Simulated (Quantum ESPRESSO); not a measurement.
# TaS2 (P6_3/mmc) in Quantum ESPRESSO: a series of runs

Runs on TaS2. Level: PBE. Tasks: band structure.

Program: Quantum ESPRESSO 7.5. These are calculated values, not measurements. Logs are shortened: lines on timing, memory, paths and dates and some standing lists are left out, and cuts for length are marked.

### Step 1. Starting point

The structure is hexagonal, space group P6_3/mmc (No. 194). Conventional cell: a = 3.339 Å, b = 3.339 Å, c = 12.551 Å, α = 90.00°, β = 90.00°, γ = 120.00°. Ta (site symmetry -6m2) has 6 S at 2.47 Å as nearest neighbours. S (site symmetry 3m) is surrounded by 3 Ta at 2.47 Å.

The cell is a database's computed one.

### Step 2. Band structure, PBE

The input, pw.in:

```
&CONTROL
  calculation = 'scf'
  prefix = 'pwscf'
  outdir = './tmp'
  pseudo_dir = './pseudo'
  tprnfor = .true.
  tstress = .true.
  disk_io = 'low'
/
&SYSTEM
  ibrav = 0
  celldm(1) = 8
  nat = 6
  ntyp = 2
  ecutwfc = 58
  nbnd = 34
  occupations = 'smearing'
  smearing = 'fd'
  degauss = 0.00367493
/
&ELECTRONS
  conv_thr = 1.2d-09
  electron_maxstep = 120
  mixing_beta = 0.5
/
ATOMIC_SPECIES
Ta   180.9479 Ta.upf
S     32.0600 S.upf
CELL_PARAMETERS alat
  0.7886111085318   0.0000000000000   0.0000000000000
 -0.3943055542659   0.6829572536926   0.0000000000000
  0.0000000000000   0.0000000000000   2.9647614332689
ATOMIC_POSITIONS crystal
Ta     0.0000000000    0.0000000000    0.7500000000
Ta     0.0000000000    0.0000000000    0.2500000000
S      0.3333333333    0.6666666667    0.3734672200
S      0.6666666667    0.3333333333    0.8734672200
S      0.6666666667    0.3333333333    0.6265327800
S      0.3333333333    0.6666666667    0.1265327800
K_POINTS automatic
9 9 3 0 0 0
```

The input, bands.in:

```
&CONTROL
  calculation = 'bands'
  prefix = 'pwscf'
  outdir = './tmp'
  pseudo_dir = './pseudo'
  disk_io = 'low'
  verbosity = 'high'
/
&SYSTEM
  ibrav = 0
  celldm(1) = 8
  nat = 6
  ntyp = 2
  ecutwfc = 58
  nbnd = 34
  occupations = 'smearing'
  smearing = 'fd'
  degauss = 0.00367493
/
&ELECTRONS
  conv_thr = 1d-08
  electron_maxstep = 120
  mixing_beta = 0.5
  diago_full_acc = .true.
  startingwfc = 'random'
/
ATOMIC_SPECIES
Ta   180.9479 Ta.upf
S     32.0600 S.upf
CELL_PARAMETERS alat
  0.7886111085318   0.0000000000000   0.0000000000000
 -0.3943055542659   0.6829572536926   0.0000000000000
  0.0000000000000   0.0000000000000   2.9647614332689
ATOMIC_POSITIONS crystal
Ta     0.0000000000    0.0000000000    0.7500000000
Ta     0.0000000000    0.0000000000    0.2500000000
S      0.3333333333    0.6666666667    0.3734672200
S      0.6666666667    0.3333333333    0.8734672200
S      0.6666666667    0.3333333333    0.6265327800
S      0.3333333333    0.6666666667    0.1265327800
K_POINTS crystal
60
 0.0000000000  0.0000000000  0.0000000000 1
 0.0555555556  0.0000000000  0.0000000000 1
 0.1111111111  0.0000000000  0.0000000000 1
 0.1666666667  0.0000000000  0.0000000000 1
 0.2222222222  0.0000000000  0.0000000000 1
 0.2777777778  0.0000000000  0.0000000000 1
 0.3333333333  0.0000000000  0.0000000000 1
 0.3888888889  0.0000000000  0.0000000000 1
 0.4444444444  0.0000000000  0.0000000000 1
 0.5000000000  0.0000000000  0.0000000000 1
 0.4666666667  0.0666666667  0.0000000000 1
 0.4333333333  0.1333333333  0.0000000000 1
 0.4000000000  0.2000000000  0.0000000000 1
 0.3666666667  0.2666666667  0.0000000000 1
 0.3333333333  0.3333333333  0.0000000000 1
 0.3030303030  0.3030303030  0.0000000000 1
 0.2727272727  0.2727272727  0.0000000000 1
 0.2424242424  0.2424242424  0.0000000000 1
 0.2121212121  0.2121212121  0.0000000000 1
 0.1818181818  0.1818181818  0.0000000000 1
 0.1515151515  0.1515151515  0.0000000000 1
 0.1212121212  0.1212121212  0.0000000000 1
 0.0909090909  0.0909090909  0.0000000000 1
 0.0606060606  0.0606060606  0.0000000000 1
 0.0303030303  0.0303030303  0.0000000000 1
 0.0000000000  0.0000000000  0.0000000000 1
 0.0000000000  0.0000000000  0.5000000000 1
 0.0500000000  0.0000000000  0.5000000000 1
 0.1000000000  0.0000000000  0.5000000000 1
 0.1500000000  0.0000000000  0.5000000000 1
 0.2000000000  0.0000000000  0.5000000000 1
 0.2500000000  0.0000000000  0.5000000000 1
 0.3000000000  0.0000000000  0.5000000000 1
 0.3500000000  0.0000000000  0.5000000000 1
 0.4000000000  0.0000000000  0.5000000000 1
 0.4500000000  0.0000000000  0.5000000000 1
 0.5000000000  0.0000000000  0.5000000000 1
 0.4666666667  0.0666666667  0.5000000000 1
 0.4333333333  0.1333333333  0.5000000000 1
 0.4000000000  0.2000000000  0.5000000000 1
 0.3666666667  0.2666666667  0.5000000000 1
 0.3333333333  0.3333333333  0.5000000000 1
 0.3076923077  0.3076923077  0.5000000000 1
 0.2820512821  0.2820512821  0.5000000000 1
 0.2564102564  0.2564102564  0.5000000000 1
 0.2307692308  0.2307692308  0.5000000000 1
 0.2051282051  0.2051282051  0.5000000000 1
 0.1794871795  0.1794871795  0.5000000000 1
 0.1538461538  0.1538461538  0.5000000000 1
 0.1282051282  0.1282051282  0.5000000000 1
 0.1025641026  0.1025641026  0.5000000000 1
 0.0769230769  0.0769230769  0.5000000000 1
 0.0512820513  0.0512820513  0.5000000000 1
 0.0256410256  0.0256410256  0.5000000000 1
 0.0000000000  0.0000000000  0.5000000000 1
 0.5000000000  0.0000000000  0.5000000000 1
 0.5000000000  0.0000000000  0.2500000000 1
 0.5000000000  0.0000000000  0.0000000000 1
 0.3333333333  0.3333333333  0.0000000000 1
 0.3333333333  0.3333333333  0.5000000000 1
```

Potentials or basis: PseudoDojo 0.4.1 SR PBE standard.

On the command line:

```
$ OMP_NUM_THREADS=1 pw.x -in pw.in > pw.out
$ OMP_NUM_THREADS=1 pw.x -in bands.in > bands.out
```

pw.out:

```text
This program is part of the open-source Quantum ESPRESSO suite
     for quantum simulation of materials; please cite
[... 9 lines left out ...]
     --------------------
     sticks:   dense  smooth     PW     G-vecs:    dense   smooth      PW
     Sum         649     649    187                48955    48955    7857

     Using Slab Decomposition

     bravais-lattice index     =            0
     lattice parameter (alat)  =       8.0000  a.u.
     unit-cell volume          =     817.5534 (a.u.)^3
     number of atoms/cell      =            6
     number of atomic types    =            2
     number of electrons       =        50.00
     number of Kohn-Sham states=           34
     kinetic-energy cutoff     =      58.0000  Ry
     charge density cutoff     =     232.0000  Ry
     scf convergence threshold =      1.2E-09
     mixing beta               =       0.5000
     number of iterations used =            8  plain     mixing
     Exchange-correlation= PBE
                           (   1   4   3   4   0   0   0)

     celldm(1)=   8.000000  celldm(2)=   0.000000  celldm(3)=   0.000000
     celldm(4)=   0.000000  celldm(5)=   0.000000  celldm(6)=   0.000000

     crystal axes: (cart. coord. in units of alat)
               a(1) = (   0.788611   0.000000   0.000000 )
               a(2) = (  -0.394306   0.682957   0.000000 )
               a(3) = (   0.000000   0.000000   2.964761 )

     reciprocal axes: (cart. coord. in units 2 pi/alat)
               b(1) = (  1.268052  0.732110 -0.000000 )
               b(2) = (  0.000000  1.464220  0.000000 )
               b(3) = (  0.000000 -0.000000  0.337295 )

     PseudoPot. # 1 for Ta read from file:
     Ta.upf
     Pseudo is Norm-conserving + core correction, Zval = 13.0
     Generated using ONCVPSP code by D. R. Hamann
     Using radial grid of 1450 points,  8 beta functions with:
                l(1) =   0
                l(2) =   0
                l(3) =   1
                l(4) =   1
                l(5) =   2
                l(6) =   2
                l(7) =   3
                l(8) =   3

     PseudoPot. # 2 for S  read from file:
     S.upf
     Pseudo is Norm-conserving + core correction, Zval =  6.0
     Generated using ONCVPSP code by D. R. Hamann
     Using radial grid of 1146 points,  6 beta functions with:
                l(1) =   0
                l(2) =   0
                l(3) =   1
                l(4) =   1
                l(5) =   2
                l(6) =   2

     atomic species   valence    mass     pseudopotential
     Ta               13.00   180.94790     Ta( 1.00)
     S                 6.00    32.06000     S ( 1.00)

     24 Sym. Ops., with inversion, found (12 have fractional translation)

   Cartesian axes

     site n.     atom                  positions (alat units)
         1        Ta     tau(   1) = (   0.0000000   0.0000000   2.2235711  )
         2        Ta     tau(   2) = (   0.0000000   0.0000000   0.7411904  )
         3        S      tau(   3) = (  -0.0000000   0.4553048   1.1072412  )
         4        S      tau(   4) = (   0.3943056   0.2276524   2.5896219  )
         5        S      tau(   5) = (   0.3943056   0.2276524   1.8575202  )
         6        S      tau(   6) = (  -0.0000000   0.4553048   0.3751395  )

     number of k points=    24  Fermi-Dirac smearing, width (Ry)=  0.0037
                       cart. coord. in units 2pi/alat
        k(    1) = (   0.0000000   0.0000000   0.0000000), wk =   0.0082305
        k(    2) = (   0.0000000   0.0000000   0.1124318), wk =   0.0164609
        k(    3) = (   0.0000000   0.1626912   0.0000000), wk =   0.0493827
        k(    4) = (   0.0000000   0.1626912   0.1124318), wk =   0.0987654
        k(    5) = (   0.0000000   0.3253823   0.0000000), wk =   0.0493827
        k(    6) = (   0.0000000   0.3253823   0.1124318), wk =   0.0987654
[... 16 lines left out ...]
        k(   23) = (   0.4226840   0.7321102   0.0000000), wk =   0.0164609
        k(   24) = (   0.4226840   0.7321102   0.1124318), wk =   0.0329218

     Dense  grid:    48955 G-vectors     FFT dimensions: (  32,  32, 120)

     Initial potential from superposition of free atoms

     starting charge      49.9980, renormalised to      50.0000
     Starting wfcs are   36 randomized atomic wfcs

     Self-consistent Calculation

     iteration #  1     ecut=    58.00 Ry     beta= 0.50
     Davidson diagonalization with overlap
     ethr =  1.00E-02,  avg # of iterations =  3.3

     Threshold (ethr) on eigenvalues was too large:
     Diagonalizing with lowered threshold

     Davidson diagonalization with overlap
     ethr =  5.25E-04,  avg # of iterations =  2.1

     total energy              =    -349.10486894 Ry
     estimated scf accuracy    <       0.27795472 Ry

     iteration #  2     ecut=    58.00 Ry     beta= 0.50
     Davidson diagonalization with overlap
     ethr =  5.56E-04,  avg # of iterations =  2.0

     total energy              =    -349.12405311 Ry
     estimated scf accuracy    <       0.19003634 Ry

     iteration #  3     ecut=    58.00 Ry     beta= 0.50
     Davidson diagonalization with overlap
     ethr =  3.80E-04,  avg # of iterations =  2.0

     total energy              =    -349.16971236 Ry
     estimated scf accuracy    <       0.04810704 Ry
[... 47 lines left out ...]
     total energy              =    -349.17551266 Ry
     estimated scf accuracy    <       0.00000006 Ry

     iteration # 11     ecut=    58.00 Ry     beta= 0.50
     Davidson diagonalization with overlap
     ethr =  1.10E-10,  avg # of iterations =  2.3

     total energy              =    -349.17551268 Ry
     estimated scf accuracy    <       0.00000001 Ry

     iteration # 12     ecut=    58.00 Ry     beta= 0.50
     Davidson diagonalization with overlap
     ethr =  2.43E-11,  avg # of iterations =  2.0

     End of self-consistent calculation

          k = 0.0000 0.0000 0.0000 (  6147 PWs)   bands (ev):

   -59.0929 -59.0929 -25.5780 -25.5779 -25.4625 -25.4625 -25.4625 -25.4625
    -5.2111  -5.0454  -3.6939  -3.3805   2.9198   3.7961   6.4214   6.4214
     6.4442   6.4442   6.6064   7.5585   7.5585   7.5798   7.5798   8.4804
     9.6783  10.5614  12.1126  12.1126  12.2424  12.2424  12.2701  12.2701
    12.3422  12.3422

          k = 0.0000 0.0000 0.1124 (  6142 PWs)   bands (ev):

   -59.0929 -59.0929 -25.5780 -25.5779 -25.4625 -25.4625 -25.4625 -25.4625
    -5.1745  -5.0923  -3.6115  -3.4556   3.1019   3.5281   6.4270   6.4270
     6.4384   6.4384   7.0323   7.5640   7.5640   7.5746   7.5746   7.9007
    10.0507  10.4350  12.1305  12.1305  12.1829  12.1829  12.3155  12.3155
    12.3391  12.3391

          k = 0.0000 0.1627 0.0000 (  6131 PWs)   bands (ev):
[... 161 lines left out ...]
   -59.0779 -59.0779 -25.6861 -25.6861 -25.6498 -25.6498 -25.5137 -25.5137
    -3.1861  -3.1861  -2.9517  -2.9517   3.9524   3.9524   4.1314   4.3298
     4.9202   4.9202   5.5079   5.5079   6.0189   6.3893   7.1560   7.1560
     9.6216   9.6216  11.2401  11.2715  13.2557  13.2557  13.6407  13.6407
    14.8768  14.8768

          k = 0.4227 0.7321 0.1124 (  6072 PWs)   bands (ev):

   -59.0779 -59.0779 -25.6861 -25.6861 -25.6498 -25.6498 -25.5137 -25.5137
    -3.1861  -3.1861  -2.9516  -2.9516   3.9444   3.9444   4.1754   4.2738
     4.9722   4.9722   5.4503   5.4503   6.1163   6.3006   7.1704   7.1704
     9.6317   9.6317  11.2486  11.2643  13.0601  13.0601  13.9091  13.9091
    14.7567  14.7567

     the Fermi energy is     8.9422 ev

!    total energy              =    -349.17551268 Ry
     estimated scf accuracy    <          7.5E-11 Ry
     smearing contrib. (-TS)   =      -0.00272780 Ry
     internal energy E=F+TS    =    -349.17278488 Ry

     The total energy is F=E-TS. E is the sum of the following terms:
     one-electron contribution =    -144.56690653 Ry
     hartree contribution      =      89.58677737 Ry
     xc contribution           =     -84.65495388 Ry
     ewald contribution        =    -209.53770183 Ry

     convergence has been achieved in  12 iterations

     Forces acting on atoms (cartesian axes, Ry/au):

     atom    1 type  1   force =     0.00000000    0.00000000    0.00000000
     atom    2 type  1   force =     0.00000000    0.00000000   -0.00000000
     atom    3 type  2   force =     0.00000000    0.00000000    0.00741157
     atom    4 type  2   force =    -0.00000000   -0.00000000    0.00741157
     atom    5 type  2   force =    -0.00000000   -0.00000000   -0.00741157
     atom    6 type  2   force =     0.00000000    0.00000000   -0.00741157

     Total force =     0.014823     Total SCF correction =     0.000025

     Computing stress (Cartesian axis) and pressure

          total   stress  (Ry/bohr**3)                   (kbar)     P=       13.65
   0.00005095   0.00000000   0.00000000            7.49        0.00        0.00
  -0.00000000   0.00005095   0.00000000           -0.00        7.49        0.00
   0.00000000   0.00000000   0.00017658            0.00        0.00       25.98

=------------------------------------------------------------------------------=
   JOB DONE.
=------------------------------------------------------------------------------=
```

It took 3 min on 1 thread of AMD EPYC 9B45 (Zen 5), shared host; peak memory 0.26 GiB.

What came out:

* Free energy: -4750.7749 eV
* Pressure: 1.4 GPa
* Largest force: 0.191 eV/Å
* Band gap on the k mesh: none (metal or under the smearing width)

Forces in eV/Å, atoms in the order of the input:
```
Ta   0.000  0.000  0.000
Ta   0.000  0.000  0.000
S    0.000  0.000  0.191
S    0.000  0.000  0.191
S    0.000  0.000 -0.191
S    0.000  0.000 -0.191
```

Levels at the corners of the path, in eV from the Fermi level:
| point | band 21 | band 22 | band 23 | band 24 | band 25 | band 26 | band 27 | band 28 |
| --- | --- | --- | --- | --- | --- | --- | --- | --- |
| Γ | -1.38 | -1.36 | -1.36 | -0.46 | 0.74 | 1.62 | 3.17 | 3.17 |
| M | -2.01 | -1.41 | -1.25 | -1.06 | -0.38 | -0.14 | 3.57 | 3.62 |
| K | -2.92 | -2.55 | -1.79 | -1.79 | 0.68 | 0.68 | 2.30 | 2.33 |
| Γ | -1.38 | -1.36 | -1.36 | -0.46 | 0.74 | 1.62 | 3.17 | 3.17 |
| A | -1.37 | -1.37 | -1.37 | -1.37 | 1.33 | 1.33 | 3.21 | 3.21 |
| L | -1.58 | -1.58 | -1.33 | -1.33 | -0.21 | -0.21 | 3.59 | 3.59 |
| H | -2.73 | -2.73 | -1.77 | -1.77 | 0.69 | 0.69 | 2.31 | 2.31 |
| A | -1.37 | -1.37 | -1.37 | -1.37 | 1.33 | 1.33 | 3.21 | 3.21 |
| L | -1.58 | -1.58 | -1.33 | -1.33 | -0.21 | -0.21 | 3.59 | 3.59 |
| M | -2.01 | -1.41 | -1.25 | -1.06 | -0.38 | -0.14 | 3.57 | 3.62 |
| K | -2.92 | -2.55 | -1.79 | -1.79 | 0.68 | 0.68 | 2.30 | 2.33 |
| H | -2.73 | -2.73 | -1.77 | -1.77 | 0.69 | 0.69 | 2.31 | 2.31 |

Caveat: spin-orbit coupling is left out, which moves the levels of the heavy elements; this functional lacks dispersion, which binds the layers, so the pressure and a relaxed spacing across them are unreliable.

### Step 3. Band structure, PBE, spin-orbit coupling, no magnetisation

Changes to pw.in since step 2:

```diff
@@ -15,3 +15,3 @@
   ecutwfc = 58
-  nbnd = 34
+  nbnd = 68
   occupations = 'smearing'
@@ -19,2 +19,4 @@
   degauss = 0.00367493
+  noncolin = .true.
+  lspinorb = .true.
 /
```

Changes to bands.in since step 2:

```diff
@@ -14,3 +14,3 @@
   ecutwfc = 58
-  nbnd = 34
+  nbnd = 68
   occupations = 'smearing'
@@ -18,2 +18,4 @@
   degauss = 0.00367493
+  noncolin = .true.
+  lspinorb = .true.
 /
```

Potentials or basis: PseudoDojo 0.4 FR PBE standard.

On the command line:

```
$ OMP_NUM_THREADS=1 pw.x -in pw.in > pw.out
$ OMP_NUM_THREADS=1 pw.x -in bands.in > bands.out
```

Wall time 16 min (1 thread of AMD EPYC 9B45 (Zen 5), shared host); peak memory 0.88 GiB.

The run converged. Its results:

| Item | Value |
| --- | --- |
| Free energy | -4757.7950 eV |
| Pressure | 1.4 GPa |
| Largest force | 0.196 eV/Å |
| Band gap on the k mesh | none (metal or under the smearing width) |

Forces in eV/Å, atoms in the order of the input:
```
Ta   0.000  0.000  0.000
Ta   0.000  0.000  0.000
S    0.000  0.000  0.196
S    0.000  0.000  0.196
S    0.000  0.000 -0.196
S    0.000  0.000 -0.196
```

Stress tensor (GPa, compression positive):
```
0.78 0.00 0.00
0.00 0.78 0.00
0.00 0.00 2.70
```

Levels at the corners of the path, in eV from the Fermi level:
```csv
point,band 45,band 46,band 47,band 48,band 49,band 50,band 51,band 52
Γ,-1.33,-1.33,-0.51,-0.51,0.71,0.71,1.58,1.58
M,-1.36,-1.36,-1.06,-1.06,-0.41,-0.41,-0.16,-0.16
K,-1.85,-1.85,-1.80,-1.80,0.48,0.48,0.83,0.83
Γ,-1.33,-1.33,-0.51,-0.51,0.71,0.71,1.58,1.58
A,-1.34,-1.34,-1.34,-1.34,1.30,1.30,1.30,1.30
L,-1.36,-1.36,-1.36,-1.36,-0.23,-0.23,-0.23,-0.23
H,-1.84,-1.84,-1.78,-1.78,0.49,0.49,0.84,0.84
A,-1.34,-1.34,-1.34,-1.34,1.30,1.30,1.30,1.30
L,-1.36,-1.36,-1.36,-1.36,-0.23,-0.23,-0.23,-0.23
M,-1.36,-1.36,-1.06,-1.06,-0.41,-0.41,-0.16,-0.16
K,-1.85,-1.85,-1.80,-1.80,0.48,0.48,0.83,0.83
H,-1.84,-1.84,-1.78,-1.78,0.49,0.49,0.84,0.84
```

Caveat: this functional lacks dispersion, which binds the layers, so the pressure and a relaxed spacing across them are unreliable.
